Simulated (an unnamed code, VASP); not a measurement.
# AlN (P6_3mc): VASP beside the unnamed code, part 2 of 2

One calculation is typed for both programs; each brings its own data sets. How far apart do they land? Of the first pair: The cell is taken from a series of runs on this material, whose earlier steps may have relaxed, scaled, displaced or heated it; both programs get it as it stands.

VASP 6.6.1 and the unnamed code.

So far. Step 2 (VASP: single point, PBE, pair 1): The run ends at a pressure of -0.17 GPa, with forces up to 2.0e-4 eV/Å.

### 6. VASP: single point, PBE, pair 2

Level of this step: PBE; plane waves and PAW (Al, N) (VASP).

The same cell, functional, mesh and smearing now go to VASP, with its own data sets.

INCAR reads:

```
SYSTEM = AlN
PREC = Accurate
ENCUT = 520
EDIFF = 1E-06
NELM = 120
ISMEAR = -1
SIGMA = 0.01
LREAL = Auto
ALGO = Normal
GGA = PE
NBANDS = 104
LORBIT = 11
LWAVE = .FALSE.
LCHARG = .FALSE.
ISIF = 2
LASPH = .TRUE.
GGA_COMPAT = .FALSE.
EFERMI = MIDGAP
KPAR = 2
```

POSCAR reads:

```
AlN
1.0
    9.3892708799      0.0000000796      0.0000000000
   -4.6946355089      8.1313470652      0.0000000000
    0.0000000000      0.0000000000      5.0174033000
Al N
18 18
Direct
    0.2222222223      0.1111111111      0.4986661857
    0.1111111111      0.2222222223      0.9986661857
    0.2222222223      0.4444444445      0.4986661857
    0.1111111111      0.5555555556      0.9986661857
    0.2222222223      0.7777777778      0.4986661857
    0.1111111111      0.8888888889      0.9986661857
    0.5555555556      0.1111111111      0.4986661857
    0.4444444445      0.2222222223      0.9986661857
    0.5555555556      0.4444444445      0.4986661857
    0.4444444445      0.5555555556      0.9986661857
    0.5555555556      0.7777777778      0.4986661857
    0.4444444445      0.8888888889      0.9986661857
    0.8888888889      0.1111111111      0.4986661857
    0.7777777778      0.2222222223      0.9986661857
    0.8888888889      0.4444444445      0.4986661857
    0.7777777778      0.5555555556      0.9986661857
    0.8888888889      0.7777777778      0.4986661857
    0.7777777778      0.8888888889      0.9986661857
    0.2222222223      0.1111111111      0.8813338143
    0.1111111111      0.2222222223      0.3813338143
    0.2222222223      0.4444444445      0.8813338143
    0.1111111111      0.5555555556      0.3813338143
    0.2222222223      0.7777777778      0.8813338143
    0.1111111111      0.8888888889      0.3813338143
    0.5555555556      0.1111111111      0.8813338143
    0.4444444445      0.2222222223      0.3813338143
    0.5555555556      0.4444444445      0.8813338143
    0.4444444445      0.5555555556      0.3813338143
    0.5555555556      0.7777777778      0.8813338143
    0.4444444445      0.8888888889      0.3813338143
    0.8888888889      0.1111111111      0.8813338143
    0.7777777778      0.2222222223      0.3813338143
    0.8888888889      0.4444444445      0.8813338143
    0.7777777778      0.5555555556      0.3813338143
    0.8888888889      0.7777777778      0.8813338143
    0.7777777778      0.8888888889      0.3813338143
```

KPOINTS reads:

```
Automatic mesh
0
Gamma
1 1 2
0 0 0
```

The projector-augmented-wave data sets are Al and N (PBE family, release 64).

Command:

```bash
$ mpirun -np 8 vasp_std
```

Numbers of over 12 decimals in the logs are rounded to 6 here.

The log of the run:

```text
[banner, memory and clock lines left out]
running    8 mpi-ranks, on    1 nodes
[...]
[... a notice as in an earlier step ...]

 LDA part: xc-table for (Slater+PW92), standard interpolation
 POSCAR, INCAR and KPOINTS ok, starting setup
[...]
entering main loop
       N       E                     dE             d eps       ncg     rms          rms(c)
DAV:   1     0.566159423937E+03    0.56616E+03   -0.66385E+04   416   0.125E+03
DAV:   2    -0.249275946386E+03   -0.81544E+03   -0.76767E+03   520   0.254E+02
DAV:   3    -0.308742615125E+03   -0.59467E+02   -0.59063E+02   504   0.707E+01
DAV:   4    -0.309532179572E+03   -0.78956E+00   -0.78773E+00   504   0.894E+00
[...]
DAV:  12    -0.266368195918E+03   -0.28114E-04   -0.90453E-05   456   0.335E-02    0.255E-02
DAV:  13    -0.266368193214E+03    0.27033E-05   -0.75003E-05   512   0.219E-02    0.166E-02
DAV:  14    -0.266368193312E+03   -0.97824E-07   -0.42352E-06   456   0.645E-03
   1 F= -.26636819E+03 E0= -.26636819E+03  d E =0.000000E+00
```

From OUTCAR (step 6):

```text
  Total        1.5946947      1.5946947     -4.3065184     -0.0000000      0.0000000      0.0000000
  in kB        6.6698298      6.6698298    -18.0120651     -0.0000000      0.0000000      0.0000000
  external PRESSURE =      -1.5574685 kB  Pullay stress =       0.0000000 kB

 POSITION                                       TOTAL-FORCE (eV/Angst)
 -----------------------------------------------------------------------------------
      1.56488      0.90348      2.50201         0.000000      0.000000     -0.000463
     -0.00000      1.80697      5.01071         0.000000      0.000000     -0.000463
     -0.00000      3.61393      2.50201         0.000000      0.000000     -0.000463
     -1.56488      4.51742      5.01071        -0.000000     -0.000000     -0.000463
     -1.56488      6.32438      2.50201         0.000000      0.000000     -0.000463
     -3.12976      7.22786      5.01071         0.000000     -0.000000     -0.000463
      4.69464      0.90348      2.50201        -0.000000      0.000000     -0.000463
      3.12976      1.80697      5.01071         0.000000      0.000000     -0.000463
      3.12976      3.61393      2.50201         0.000000      0.000000     -0.000463
      1.56488      4.51742      5.01071        -0.000000      0.000000     -0.000463
      1.56488      6.32438      2.50201         0.000000      0.000000     -0.000463
     -0.00000      7.22786      5.01071        -0.000000     -0.000000     -0.000463
      7.82439      0.90348      2.50201         0.000000      0.000000     -0.000463
      6.25951      1.80697      5.01071         0.000000      0.000000     -0.000463
[...]
-----------------------------------------------------------------------------------
    total drift:                               -0.000003     -0.000003      0.009378

  FREE ENERGIE OF THE ION-ELECTRON SYSTEM (eV)
  ---------------------------------------------------
  free  energy   TOTEN  =      -266.3681933121 eV

  energy  without entropy=     -266.3681933121  energy(sigma->0) =     -266.36819331

[... 3 further parts left out ...]
[key lines of the parts left out:]
E-fermi :   8.0470
```

The run ends at a pressure of -0.16 GPa, with forces up to 4.6e-4 eV/Å.

### 7. Comparison

What differs besides the data sets and the points named for the pairs above, as far as they apply: the cutoff is 420 eV in the unnamed code and 520 eV in VASP (PREC = Accurate, projectors in real space). Total energies have different zeros and are not compared.

The two programs side by side:

```tsv
quantity	unnamed code	VASP	difference
gap on the k mesh (eV)	4.003	4.011	-0.009
```

A gap on the mesh is an upper bound, since the band edges may lie between its points.

### 8. The unnamed code: relaxation, PBE

This run makes the geometry at which the two programs are then compared. This pair takes another cell of the material, with 72 atoms against 36 for the pair before.

The structure compared here is the end of the unnamed-code relaxation.

input.yaml reads:

```yaml
crystal:
  lattice:
    - [9.3892708731, 8.66e-08, 0.0]
    - [-4.6946355116, 8.1313470558, 0.0]
    - [0.0, 0.0, 10.0348066097]
  atoms:
    - { symbol: Al, position: [0.2222222222, 0.1111111111, 0.2496176868] }
    - { symbol: Al, position: [0.1111111111, 0.2222222222, 0.4996176868] }
    - { symbol: "N", position: [0.2222222222, 0.1111111111, 0.4403823132] }
    - { symbol: "N", position: [0.1111111111, 0.2222222222, 0.1903823132] }
    - { symbol: Al, position: [0.2222222222, 0.1111111111, 0.7496176868] }
    - { symbol: Al, position: [0.1111111111, 0.2222222222, 0.9996176868] }
    - { symbol: "N", position: [0.2222222222, 0.1111111111, 0.9403823132] }
    - { symbol: "N", position: [0.1111111111, 0.2222222222, 0.6903823132] }
    - { symbol: Al, position: [0.2222222222, 0.4444444444, 0.2496176868] }
    - { symbol: Al, position: [0.1111111111, 0.5555555556, 0.4996176868] }
    - { symbol: "N", position: [0.2222222222, 0.4444444444, 0.4403823132] }
    - { symbol: "N", position: [0.1111111111, 0.5555555556, 0.1903823132] }
    - { symbol: Al, position: [0.2222222222, 0.4444444444, 0.7496176868] }
    - { symbol: Al, position: [0.1111111111, 0.5555555556, 0.9996176868] }
    - { symbol: "N", position: [0.2222222222, 0.4444444444, 0.9403823132] }
    - { symbol: "N", position: [0.1111111111, 0.5555555556, 0.6903823132] }
    - { symbol: Al, position: [0.2222222222, 0.7777777778, 0.2496176868] }
    - { symbol: Al, position: [0.1111111111, 0.8888888889, 0.4996176868] }
    - { symbol: "N", position: [0.2222222222, 0.7777777778, 0.4403823132] }
    - { symbol: "N", position: [0.1111111111, 0.8888888889, 0.1903823132] }
    - { symbol: Al, position: [0.2222222222, 0.7777777778, 0.7496176868] }
    - { symbol: Al, position: [0.1111111111, 0.8888888889, 0.9996176868] }
    - { symbol: "N", position: [0.2222222222, 0.7777777778, 0.9403823132] }
    - { symbol: "N", position: [0.1111111111, 0.8888888889, 0.6903823132] }
    - { symbol: Al, position: [0.5555555556, 0.1111111111, 0.2496176868] }
    - { symbol: Al, position: [0.4444444444, 0.2222222222, 0.4996176868] }
    - { symbol: "N", position: [0.5555555556, 0.1111111111, 0.4403823132] }
    - { symbol: "N", position: [0.4444444444, 0.2222222222, 0.1903823132] }
    - { symbol: Al, position: [0.5555555556, 0.1111111111, 0.7496176868] }
    - { symbol: Al, position: [0.4444444444, 0.2222222222, 0.9996176868] }
    - { symbol: "N", position: [0.5555555556, 0.1111111111, 0.9403823132] }
    - { symbol: "N", position: [0.4444444444, 0.2222222222, 0.6903823132] }
    - { symbol: Al, position: [0.5555555556, 0.4444444444, 0.2496176868] }
    - { symbol: Al, position: [0.4444444444, 0.5555555556, 0.4996176868] }
    - { symbol: "N", position: [0.5555555556, 0.4444444444, 0.4403823132] }
    - { symbol: "N", position: [0.4444444444, 0.5555555556, 0.1903823132] }
    - { symbol: Al, position: [0.5555555556, 0.4444444444, 0.7496176868] }
    - { symbol: Al, position: [0.4444444444, 0.5555555556, 0.9996176868] }
    - { symbol: "N", position: [0.5555555556, 0.4444444444, 0.9403823132] }
    - { symbol: "N", position: [0.4444444444, 0.5555555556, 0.6903823132] }
    - { symbol: Al, position: [0.5555555556, 0.7777777778, 0.2496176868] }
    - { symbol: Al, position: [0.4444444444, 0.8888888889, 0.4996176868] }
    - { symbol: "N", position: [0.5555555556, 0.7777777778, 0.4403823132] }
    - { symbol: "N", position: [0.4444444444, 0.8888888889, 0.1903823132] }
    - { symbol: Al, position: [0.5555555556, 0.7777777778, 0.7496176868] }
    - { symbol: Al, position: [0.4444444444, 0.8888888889, 0.9996176868] }
    - { symbol: "N", position: [0.5555555556, 0.7777777778, 0.9403823132] }
    - { symbol: "N", position: [0.4444444444, 0.8888888889, 0.6903823132] }
    - { symbol: Al, position: [0.8888888889, 0.1111111111, 0.2496176868] }
    - { symbol: Al, position: [0.7777777778, 0.2222222222, 0.4996176868] }
    - { symbol: "N", position: [0.8888888889, 0.1111111111, 0.4403823132] }
    - { symbol: "N", position: [0.7777777778, 0.2222222222, 0.1903823132] }
    - { symbol: Al, position: [0.8888888889, 0.1111111111, 0.7496176868] }
    - { symbol: Al, position: [0.7777777778, 0.2222222222, 0.9996176868] }
    - { symbol: "N", position: [0.8888888889, 0.1111111111, 0.9403823132] }
    - { symbol: "N", position: [0.7777777778, 0.2222222222, 0.6903823132] }
    - { symbol: Al, position: [0.8888888889, 0.4444444444, 0.2496176868] }
    - { symbol: Al, position: [0.7777777778, 0.5555555556, 0.4996176868] }
    - { symbol: "N", position: [0.8888888889, 0.4444444444, 0.4403823132] }
    - { symbol: "N", position: [0.7777777778, 0.5555555556, 0.1903823132] }
    - { symbol: Al, position: [0.8888888889, 0.4444444444, 0.7496176868] }
    - { symbol: Al, position: [0.7777777778, 0.5555555556, 0.9996176868] }
    - { symbol: "N", position: [0.8888888889, 0.4444444444, 0.9403823132] }
    - { symbol: "N", position: [0.7777777778, 0.5555555556, 0.6903823132] }
    - { symbol: Al, position: [0.8888888889, 0.7777777778, 0.2496176868] }
    - { symbol: Al, position: [0.7777777778, 0.8888888889, 0.4996176868] }
    - { symbol: "N", position: [0.8888888889, 0.7777777778, 0.4403823132] }
    - { symbol: "N", position: [0.7777777778, 0.8888888889, 0.1903823132] }
    - { symbol: Al, position: [0.8888888889, 0.7777777778, 0.7496176868] }
    - { symbol: Al, position: [0.7777777778, 0.8888888889, 0.9996176868] }
    - { symbol: "N", position: [0.8888888889, 0.7777777778, 0.9403823132] }
    - { symbol: "N", position: [0.7777777778, 0.8888888889, 0.6903823132] }
basis:
  ecutwfc: 420
  xc_grid: 2
hamiltonian:
  xc: pbe
  pseudopotentials: { kind: paw, paw: { folder: soft_1 } }
kpoints:
  mp_grid: { grid: [1, 1, 1] }
scf:
  occupations: { method: fermi_dirac, width: 0.01 }
  max_iter: 80
output:
  forces: true
relax:
  f_tol: 0.01
  max_steps: 60
  escape_saddle: false
checkpoint:
  write: "../pristine.symmetric.run"
  compress: false
  write_wavefunctions: false
  write_every: 100000
```

Command:

```bash
$ dft run input.yaml --threads 4 --pin off --max-ram 7536MiB --backend cpu --events-out ev --progress --plain --runs-dir out
```

The log of the run:

```text
[...]
Crystal: 72 atoms, lattice volume = 766.132 Å³
Basis set: ecut = 420 eV, 14913 PW (Γ), exchange–correlation on 128×128×144 points (8 copies of the dense FFT grid, shifted against one another)
Bands: 216, of which v1, the nominal top of the filled ones, is band 144 counted from 1 (143 counted from 0)
Symmetry: 216 space group operations
[...]
k-points: 1
[...]
SCF iter   1: F=—  HF=-33322.571585 eV  |F-HF|=—  |Δ(HF+E_count)|=         —  Δρ=1.38e-1  dr2=1.79e2  ethr=3.10e-3  ⟨swp⟩=6.0  Hψ=952  notcnv=0
[...]
- { symbol: Al, position: [0.111111, 0.555556, 0.999333] }
    - { symbol: N, position: [0.222222, 0.444444, 0.940667] }
    - { symbol: N, position: [0.111111, 0.555556, 0.690667] }
[...]
- { symbol: Al, position: [0.888889, 0.777778, 0.249333] }
    - { symbol: Al, position: [0.777778, 0.888889, 0.499333] }
    - { symbol: N, position: [0.888889, 0.777778, 0.440667] }
    - { symbol: N, position: [0.777778, 0.888889, 0.190667] }
    - { symbol: Al, position: [0.888889, 0.777778, 0.749333] }
    - { symbol: Al, position: [0.777778, 0.888889, 0.999333] }
    - { symbol: N, position: [0.888889, 0.777778, 0.940667] }
    - { symbol: N, position: [0.777778, 0.888889, 0.690667] }
```

It took 8.4 s on 4 threads of Arm Neoverse V1, shared host; peak memory 0.8 GiB.

### 9. VASP: single point, PBE, pair 3

The same cell, functional, mesh and smearing now go to VASP, with its own data sets.

Edit INCAR of step 6 so:

```diff
@@ -10,3 +10,3 @@
 GGA = PE
-NBANDS = 104
+NBANDS = 200
 LORBIT = 11
@@ -18,2 +18,2 @@
 EFERMI = MIDGAP
-KPAR = 2
+NCORE = 2
```

POSCAR reads:

```
AlN
1.0
    9.3892708731      0.0000000866      0.0000000000
   -4.6946355116      8.1313470558      0.0000000000
    0.0000000000      0.0000000000     10.0348066097
Al N
36 36
Direct
    0.2222222223      0.1111111111      0.2493326944
    0.1111111111      0.2222222223      0.4993326944
    0.2222222223      0.1111111111      0.7493326944
    0.1111111111      0.2222222223      0.9993326944
    0.2222222223      0.4444444445      0.2493326944
    0.1111111111      0.5555555556      0.4993326944
    0.2222222223      0.4444444445      0.7493326944
    0.1111111111      0.5555555556      0.9993326944
    0.2222222223      0.7777777778      0.2493326944
    0.1111111111      0.8888888889      0.4993326944
    0.2222222223      0.7777777778      0.7493326944
    0.1111111111      0.8888888889      0.9993326944
    0.5555555556      0.1111111111      0.2493326944
    0.4444444445      0.2222222223      0.4993326944
    0.5555555556      0.1111111111      0.7493326944
    0.4444444445      0.2222222223      0.9993326944
    0.5555555556      0.4444444445      0.2493326944
    0.4444444445      0.5555555556      0.4993326944
    0.5555555556      0.4444444445      0.7493326944
    0.4444444445      0.5555555556      0.9993326944
    0.5555555556      0.7777777778      0.2493326944
    0.4444444445      0.8888888889      0.4993326944
    0.5555555556      0.7777777778      0.7493326944
    0.4444444445      0.8888888889      0.9993326944
    0.8888888889      0.1111111111      0.2493326944
    0.7777777778      0.2222222223      0.4993326944
    0.8888888889      0.1111111111      0.7493326944
    0.7777777778      0.2222222223      0.9993326944
    0.8888888889      0.4444444445      0.2493326944
    0.7777777778      0.5555555556      0.4993326944
    0.8888888889      0.4444444445      0.7493326944
    0.7777777778      0.5555555556      0.9993326944
    0.8888888889      0.7777777778      0.2493326944
    0.7777777778      0.8888888889      0.4993326944
    0.8888888889      0.7777777778      0.7493326944
    0.7777777778      0.8888888889      0.9993326944
    0.2222222223      0.1111111111      0.4406673056
    0.1111111111      0.2222222223      0.1906673056
    0.2222222223      0.1111111111      0.9406673056
    0.1111111111      0.2222222223      0.6906673056
    0.2222222223      0.4444444445      0.4406673056
    0.1111111111      0.5555555556      0.1906673056
    0.2222222223      0.4444444445      0.9406673056
    0.1111111111      0.5555555556      0.6906673056
    0.2222222223      0.7777777778      0.4406673056
    0.1111111111      0.8888888889      0.1906673056
    0.2222222223      0.7777777778      0.9406673056
    0.1111111111      0.8888888889      0.6906673056
    0.5555555556      0.1111111111      0.4406673056
    0.4444444445      0.2222222223      0.1906673056
    0.5555555556      0.1111111111      0.9406673056
    0.4444444445      0.2222222223      0.6906673056
    0.5555555556      0.4444444445      0.4406673056
    0.4444444445      0.5555555556      0.1906673056
    0.5555555556      0.4444444445      0.9406673056
    0.4444444445      0.5555555556      0.6906673056
    0.5555555556      0.7777777778      0.4406673056
    0.4444444445      0.8888888889      0.1906673056
    0.5555555556      0.7777777778      0.9406673056
    0.4444444445      0.8888888889      0.6906673056
    0.8888888889      0.1111111111      0.4406673056
    0.7777777778      0.2222222223      0.1906673056
    0.8888888889      0.1111111111      0.9406673056
    0.7777777778      0.2222222223      0.6906673056
    0.8888888889      0.4444444445      0.4406673056
    0.7777777778      0.5555555556      0.1906673056
    0.8888888889      0.4444444445      0.9406673056
    0.7777777778      0.5555555556      0.6906673056
    0.8888888889      0.7777777778      0.4406673056
    0.7777777778      0.8888888889      0.1906673056
    0.8888888889      0.7777777778      0.9406673056
    0.7777777778      0.8888888889      0.6906673056
```

KPOINTS reads:

```
Automatic mesh
0
Gamma
1 1 1
0 0 0
```

Command:

```bash
$ mpirun -np 8 vasp_gam
```

The log of the run:

```text
[banner, memory and clock lines left out]
running    8 mpi-ranks, on    1 nodes
[...]
LDA part: xc-table for (Slater+PW92), standard interpolation
 POSCAR, INCAR and KPOINTS ok, starting setup
[...]
entering main loop
       N       E                     dE             d eps       ncg     rms          rms(c)
DAV:   1     0.202232599630E+04    0.20223E+04   -0.15289E+05   400   0.139E+03
DAV:   2    -0.402162809576E+03   -0.24245E+04   -0.22899E+04   520   0.311E+02
DAV:   3    -0.614823152580E+03   -0.21266E+03   -0.21066E+03   488   0.961E+01
DAV:   4    -0.619023290004E+03   -0.42001E+01   -0.41837E+01   480   0.145E+01
[...]
DAV:  12    -0.532737069314E+03   -0.51949E-04   -0.15887E-04   432   0.322E-02    0.307E-02
DAV:  13    -0.532737062551E+03    0.67631E-05   -0.15370E-04   480   0.224E-02    0.221E-02
DAV:  14    -0.532737062991E+03   -0.44002E-06   -0.69614E-06   448   0.601E-03
   1 F= -.53273706E+03 E0= -.53273706E+03  d E =0.000000E+00
```

Parts of OUTCAR (step 9):

```text
 POSITION                                       TOTAL-FORCE (eV/Angst)
 -----------------------------------------------------------------------------------
      1.56488      0.90348      2.50201         0.000000     -0.000000     -0.000391
     -0.00000      1.80697      5.01071        -0.000000      0.000000     -0.000391
      1.56488      0.90348      7.51941         0.000000     -0.000000     -0.000391
     -0.00000      1.80697     10.02811         0.000000     -0.000000     -0.000391
     -0.00000      3.61393      2.50201         0.000000      0.000000     -0.000391
     -1.56488      4.51742      5.01071        -0.000000     -0.000000     -0.000391
     -0.00000      3.61393      7.51941         0.000000      0.000000     -0.000391
     -1.56488      4.51742     10.02811        -0.000000     -0.000000     -0.000391
     -1.56488      6.32438      2.50201         0.000000     -0.000000     -0.000391
     -3.12976      7.22786      5.01071        -0.000000     -0.000000     -0.000391
     -1.56488      6.32438      7.51941         0.000000     -0.000000     -0.000391
     -3.12976      7.22786     10.02811        -0.000000      0.000000     -0.000391
      4.69464      0.90348      2.50201         0.000000      0.000000     -0.000391
      3.12976      1.80697      5.01071        -0.000000     -0.000000     -0.000391
[...]
-----------------------------------------------------------------------------------
    total drift:                               -0.000006     -0.000005      0.016021

  FREE ENERGIE OF THE ION-ELECTRON SYSTEM (eV)
  ---------------------------------------------------
  free  energy   TOTEN  =      -532.7370629910 eV

  energy  without entropy=     -532.7370629910  energy(sigma->0) =     -532.73706299
```

The run ends at a pressure of -0.16 GPa, with forces up to 3.9e-4 eV/Å.

### 10. Side by side

The two programs side by side:

```tsv
quantity	unnamed code	VASP	difference
gap on the k mesh (eV)	4.003	4.011	-0.008
```

A gap on the mesh is an upper bound, since the band edges may lie between its points.

### 11. Summary of results

- difference in gap on the k mesh (single point, PBE, pair 1): -0.026 eV
- difference in gap on the k mesh (single point, PBE, pair 2): -0.0086 eV
- difference in gap on the k mesh (single point, PBE, pair 3): -0.0085 eV

What this shows: The difference in gap on the k mesh is -0.026 eV (single point, PBE, pair 1), within the 0.08 eV picked in this series as the mark of a large difference. 2 further pairs of this series are not shown here. Such differences can come from data sets, numerical settings and the points named under the comparisons, not from the functional's error against experiment.

[Lines on the potential files, build, host, timing and source positions are cut from VASP's logs without a mark.]

[Logs are printed without paths, hosts, clocks, repeated set-up lines and the standing remarks that a program may print on its own settings, such as how far it seeks lower states.]

[Hosts, paths, dates, database ids (printed as entryN), source tags and the programs' standing remarks are cut or masked in the printed files.]

[VASP runs that did not converge can be left out without a line of their own.]
